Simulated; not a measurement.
# AuBr, vacancy hop by nudged elastic band

Run with:

```bash
dft run input.yaml --threads 4 --pin off --max-ram 8192MiB --backend cpu --events-out ev --progress --plain --runs-dir out
```

input.yaml:

```yaml
crystal:
  lattice:
    - [-3.435096, 3.435096, 4.579468]
    - [3.435096, -3.435096, 4.579468]
    - [6.870192, 6.870192, -9.158936]
  atoms:
    - { symbol: Au, position: [-0.00157151, 0.00387658, 0.00104814] }
    - { symbol: Au, position: [0.00180214, 0.50273007, 0.00291255] }
    - { symbol: Au, position: [0.49642493, 0.00207432, 0.25098229] }
    - { symbol: Au, position: [0.00885355, 0.00322302, 0.25287991] }
    - { symbol: Br, position: [0.42810972, 0.18108537, 0.12277377] }
    - { symbol: Br, position: [0.19030304, 0.43064426, 0.37877676] }
    - { symbol: Br, position: [0.56998867, 0.81604225, 0.37578078] }
    - { symbol: Au, position: [0.00372214, 0.00344931, 0.49803454] }
    - { symbol: Au, position: [0.00119479, 0.50030808, 0.50166057] }
    - { symbol: Au, position: [0.49942589, 0.00426291, 0.75243361] }
    - { symbol: Au, position: [-0.00106908, 0.00250895, 0.75064504] }
    - { symbol: Br, position: [0.42498619, 0.18671764, 0.62643792] }
    - { symbol: Br, position: [0.17950358, 0.43754201, 0.87709839] }
    - { symbol: Br, position: [0.5667712, 0.82006811, 0.87438859] }
    - { symbol: Br, position: [0.81423314, 0.5650786, 0.6229499] }
kpoints:
  mp_grid: { grid: [3, 3, 2] }
magnetization:
  spin_polarized: false
scf:
  occupations: { method: fermi_dirac, width: 0.1 }
hamiltonian:
  pseudopotentials: { kind: paw }
  xc: pbe
basis:
  ecutwfc: 420
neb:
  images: 3
  relax_end_points: true
  climbing: true
  f_tol: 0.05
  max_iterations: 40
  order_check: false
  final_atoms:
    - { symbol: Au, position: [-0.00157151, 0.00387658, 0.00104814] }
    - { symbol: Au, position: [0.00180214, 0.50273007, 0.00291255] }
    - { symbol: Au, position: [0.49642493, 0.00207432, 0.25098229] }
    - { symbol: Au, position: [0.00885355, 0.00322302, 0.25287991] }
    - { symbol: Br, position: [0.42810972, 0.18108537, 0.12277377] }
    - { symbol: Br, position: [0.19030304, 0.43064426, 0.37877676] }
    - { symbol: Br, position: [0.56998867, 0.81604225, 0.37578078] }
    - { symbol: Au, position: [0.00372214, 0.00344931, 0.49803454] }
    - { symbol: Au, position: [0.00119479, 0.50030808, 0.50166057] }
    - { symbol: Au, position: [0.49942589, 0.00426291, 0.75243361] }
    - { symbol: Au, position: [-0.00106908, 0.00250895, 0.75064504] }
    - { symbol: Br, position: [0.42498619, 0.18671764, 0.62643792] }
    - { symbol: Br, position: [0.17950358, 0.43754201, 0.87709839] }
    - { symbol: Br, position: [0.81816113, 0.57391339, 1.12356877] }
    - { symbol: Br, position: [0.81423314, 0.5650786, 0.6229499] }
```

Origin of the cell: a database entry, scaled a little.

The cell is 1×1×2 cells of AuBr with one Br taken out; atom 14 (Br) hops into the empty site, 4.10 Å away before the end points are relaxed. All atoms were shaken by about 0.02 Å first.

Output (shortened):

```
Warning: neb: disabling space-group detection — the band's intermediate images generally break the endpoint symmetry, so no spatial operation reduces the k-mesh or symmetrises the density, ex […]
Pseudopotentials: kind: paw
Pseudopotential: Au, paw, valence charge 19, recommended cutoff 420 eV (normal), Au.paw
Pseudopotential: Br, paw, valence charge 7, recommended cutoff 420 eV (normal), Br.paw
Functional definition: PBE
  exchange = pbe_x(kappa = kappa, mu = beta*pi^2/3)
  correlation = pbe_c(beta = beta)
parallel-image band execution: 3 concurrent image workers
NEB image 0
Crystal: 15 atoms, lattice volume = 432.298 Å³
Basis set: ecut = 420 eV, 8487 PW (Γ), exchange–correlation on 90×90×180 points (8 copies of the dense FFT grid, shifted against one another)
Bands: 121, of which v1, the nominal top of the filled ones, is band 101 counted from 1 (100 counted from 0)
[… 6 lines left out …]
Initial density: superposition of atomic densities (neutral atoms: chi_scale 0, normalization atom), corrected by the library's trained network
Functional: x = pbe(κ = 0.804, μ = 0.219515), c = pbe(β = 0.066725)
SCF iter   1: F=—  HF=-124675.411398 eV  Δρ=2.04e-3  dr2=3.24e-2  defer=18
SCF iter   2: F=—  HF=-124675.418684 eV  Δρ=1.04e-3  dr2=1.18e-2  defer=25
SCF iter   3: F=—  HF=-124675.417835 eV  Δρ=7.82e-4  dr2=7.96e-3  defer=25
[… 4 lines left out …]
SCF iter   8: F=—  HF=-124675.415742 eV  Δρ=1.56e-5  dr2=1.29e-6  defer=25
SCF iter   9: F=—  HF=-124675.415742 eV  Δρ=6.26e-6  dr2=2.55e-7  defer=25
SCF iter  10: F=-124675.415742 eV  HF=-124675.415742 eV  Δρ=2.44e-6  dr2=2.29e-8
NEB iter   1: max|band force component| = 2.810e0 eV/Å  barrier→ = 2.0831 eV  barrier← = 2.0825 eV  Δτ_max = 0.2000 Å  (52 SCF iters)
NEB iter   2: max|band force component| = 1.349e0 eV/Å  barrier→ = 1.3447 eV  barrier← = 1.3441 eV  Δτ_max = 0.2000 Å  (29 SCF iters)
NEB iter   3: max|band force component| = 2.776e0 eV/Å  barrier→ = 1.4060 eV  barrier← = 1.4054 eV  Δτ_max = 0.1023 Å  (28 SCF iters)
NEB iter   4: max|band force component| = 1.152e0 eV/Å  barrier→ = 1.1098 eV  barrier← = 1.1092 eV  Δτ_max = 0.2000 Å  (26 SCF iters)
NEB iter   5: max|band force component| = 5.251e-1 eV/Å  barrier→ = 0.9888 eV  barrier← = 0.9882 eV  CI = image 1  Δτ_max = 0.2000 Å  (26 SCF iters)
NEB iter   6: max|band force component| = 2.551e-1 eV/Å  barrier→ = 1.1493 eV  barrier← = 1.1487 eV  CI = image 1  Δτ_max = 0.1931 Å  (25 SCF iters)
NEB iter   7: max|band force component| = 3.400e-1 eV/Å  barrier→ = 1.1283 eV  barrier← = 1.1277 eV  CI = image 1  Δτ_max = 0.1966 Å  (25 SCF iters)
NEB iter   8: max|band force component| = 3.889e-1 eV/Å  barrier→ = 0.9866 eV  barrier← = 0.9860 eV  CI = image 1  Δτ_max = 0.1999 Å  (26 SCF iters)
NEB iter   9: max|band force component| = 3.639e-1 eV/Å  barrier→ = 0.8877 eV  barrier← = 0.8871 eV  CI = image 1  Δτ_max = 0.1007 Å  (26 SCF iters)
NEB iter  10: max|band force component| = 2.548e-1 eV/Å  barrier→ = 0.8717 eV  barrier← = 0.8711 eV  CI = image 1  Δτ_max = 0.1002 Å  (24 SCF iters)
[… 4 lines left out …]
NEB iter  15: max|band force component| = 2.635e-1 eV/Å  barrier→ = 0.8182 eV  barrier← = 0.8176 eV  CI = image 1  Δτ_max = 0.1636 Å  (21 SCF iters)
NEB iter  16: max|band force component| = 1.789e-1 eV/Å  barrier→ = 0.7975 eV  barrier← = 0.7969 eV  CI = image 1  Δτ_max = 0.1942 Å  (21 SCF iters)
NEB iter  17: max|band force component| = 3.246e-1 eV/Å  barrier→ = 0.8433 eV  barrier← = 0.8427 eV  CI = image 1  Δτ_max = 0.1009 Å  (26 SCF iters)
NEB iter  18: max|band force component| = 1.110e-1 eV/Å  barrier→ = 0.7848 eV  barrier← = 0.7843 eV  CI = image 1  Δτ_max = 0.1053 Å  (22 SCF iters)
NEB iter  19: max|band force component| = 9.935e-2 eV/Å  barrier→ = 0.7743 eV  barrier← = 0.7737 eV  CI = image 1  Δτ_max = 0.0668 Å  (22 SCF iters)
NEB iter  20: max|band force component| = 5.841e-2 eV/Å  barrier→ = 0.7713 eV  barrier← = 0.7707 eV  CI = image 1  Δτ_max = 0.0426 Å  (21 SCF iters)
NEB iter  21: max|band force component| = 6.095e-2 eV/Å  barrier→ = 0.7640 eV  barrier← = 0.7634 eV  CI = image 1  Δτ_max = 0.0214 Å  (19 SCF iters)
NEB iter  22: max|band force component| = 5.927e-2 eV/Å  barrier→ = 0.7624 eV  barrier← = 0.7618 eV  CI = image 1  Δτ_max = 0.0427 Å  (17 SCF iters)
NEB iter  23: max|band force component| = 6.026e-2 eV/Å  barrier→ = 0.7583 eV  barrier← = 0.7578 eV  CI = image 1  Δτ_max = 0.0852 Å  (19 SCF iters)
NEB iter  24: max|band force component| = 4.447e-2 eV/Å  barrier→ = 0.7488 eV  barrier← = 0.7482 eV  CI = image 1  Δτ_max = 0.0000 Å  (19 SCF iters)
--- NEB band (5 images, 24 band iterations, 580 SCF iterations, 240 more in tests of the images' electronic states and relaxations of end points) ---
  forward barrier  = 0.748766 eV
  backward barrier = 0.748180 eV
  lagrangian_above_aufbau_ev (what the smearing adds, to first order; not taken off the barriers): saddle image -0.037373 eV, end points -0.066710 and -0.069890 eV
  climbing image's point = of an order that was not read
  energies are F+E_penalty+E_count in eV, relative to image 0
  image     s (Å)  Δ vs image 0  max|band force component| (eV/Å)
      0    0.0000      0.000000                                 —
  *   1    2.8200      0.748766                          4.447e-2
      2    4.6690      0.555056                          1.373e-2
      3    6.5178      0.239762                          2.403e-3
      4    8.3668      0.000587                                 —
```

The converged band:

```
image  path over all atoms (Å)  ΔF (eV)  Br x     y  z (Å)
    0                     0.00    0.000  6.85  5.21  -1.84
    1                     2.82    0.749  7.12  6.42  -2.24
    2                     4.67    0.555  6.87  6.70  -2.51
    3                     6.52    0.240  7.04  7.94  -3.49
    4                     8.37    0.001  6.83  8.62  -4.13
```

Relaxed start, forces in eV/Å:

```xyz
15
Lattice="-3.435 3.435 4.579 3.435 -3.435 4.579 6.870 6.870 -9.159" Properties=species:S:1:pos:R:3:forces:R:3 pbc="T T T" image=0
Au   -0.069    0.029   -0.054    0.001    0.000   -0.001
Au    2.443   -1.439    2.505   -0.002    0.000    0.000
Au    0.009    3.660   -0.056   -0.004    0.006    0.008
Au    1.556    1.719   -1.609    0.000   -0.003    0.006
Br   -0.011    1.824    1.640   -0.001   -0.001   -0.003
Br    3.733    1.038   -0.388    0.000    0.000    0.000
Br    3.494    2.139    2.962    0.000    0.004   -0.003
Au    2.885    2.739   -3.696    0.006   -0.010   -0.009
Au    5.178    1.581   -2.292   -0.003    0.001    0.002
Au    3.348    6.717   -4.919    0.000    0.000    0.000
Au    5.199    5.310   -7.362   -0.001   -0.001    0.001
Br    3.464    5.156   -3.065    0.000    0.001    0.002
Br    6.963    5.382   -5.697    0.000    0.001   -0.001
Br    6.848    5.207   -1.842    0.001    0.001    0.000
Br    3.237    5.313    0.357    0.003    0.001   -0.001
```

Highest image (1), forces in eV/Å:

```xyz
15
Lattice="-3.435 3.435 4.579 3.435 -3.435 4.579 6.870 6.870 -9.159" Properties=species:S:1:pos:R:3:forces:R:3 pbc="T T T" image=1
Au    0.185   -0.900    0.307   -0.001   -0.002    0.007
Au    1.853   -2.172    2.050    0.018   -0.001   -0.023
Au   -0.075    3.303   -0.346   -0.001   -0.008   -0.006
Au    1.483    1.905   -2.364    0.001    0.045   -0.065
Br   -0.018    1.556    1.330    0.003   -0.017   -0.010
Br    3.433    1.656   -0.580    0.003   -0.015    0.036
Br    3.202    1.794    2.763   -0.005    0.008    0.026
Au    3.066    3.163   -4.390   -0.014    0.037   -0.016
Au    5.424    1.980   -1.931    0.000   -0.010    0.017
Au    3.693    6.755   -4.512    0.022    0.013   -0.026
Au    5.132    5.677   -6.789    0.005    0.001   -0.001
Br    3.320    4.882   -2.711   -0.010   -0.027    0.036
Br    7.066    5.665   -5.315   -0.019   -0.004    0.004
Br    7.117    6.423   -2.235   -0.011   -0.028    0.013
Br    3.400    5.545    0.642    0.008    0.008    0.010
```

Relaxed end, forces in eV/Å:

```xyz
15
Lattice="-3.435 3.435 4.579 3.435 -3.435 4.579 6.870 6.870 -9.159" Properties=species:S:1:pos:R:3:forces:R:3 pbc="T T T" image=4
Au   -0.265   -0.715    0.215   -0.003   -0.004    0.002
Au    1.700   -1.637    2.238    0.004    0.001    0.003
Au   -0.149    3.402   -0.490   -0.001   -0.002   -0.002
Au    1.887    1.813   -2.627   -0.003    0.000    0.000
Br   -0.218    1.635    1.171    0.000    0.002    0.004
Br    3.445    1.702   -0.769    0.006   -0.002    0.000
Br    3.287    1.928    2.648   -0.001    0.001    0.003
Au    3.585    3.420   -4.579    0.001    0.002   -0.002
Au    5.863    2.275   -1.404   -0.002    0.001    0.002
Au    3.446    7.042   -3.896   -0.003    0.002    0.001
Au    4.940    5.157   -6.924    0.002    0.001   -0.002
Br    4.129    4.865   -2.675   -0.001    0.000    0.001
Br    6.775    5.179   -5.229    0.000   -0.001   -0.003
Br    6.831    8.619   -4.127    0.000    0.000   -0.002
Br    3.025    5.111    0.673    0.002    0.000   -0.003
```

Barrier of this path: 0.75 eV forwards, 0.75 eV backwards, after 24 band iterations.

Caveats: no moments, though an odd count or open d shells may carry them; no spin-orbit coupling, though heavy elements are present; the highest image isn't shown to be the top of the path; the k mesh is coarse if the cell is a metal; a small cell with a neutral vacancy and no spin, whose shape can make like sites unlike; the cell is held at a rescaled volume, and strain moves barriers; the hop was drawn among near neighbours and need not be the easiest path; few images and a loose tolerance, and neither the top nor the ends were tested for their order; another atom moves far along the path.

It ran for 14 min on 4 threads of Intel(R) Xeon(R) 6975P-C (Granite Rapids), with other jobs on the host, peak memory 2.7 GiB, from the program's own first density.
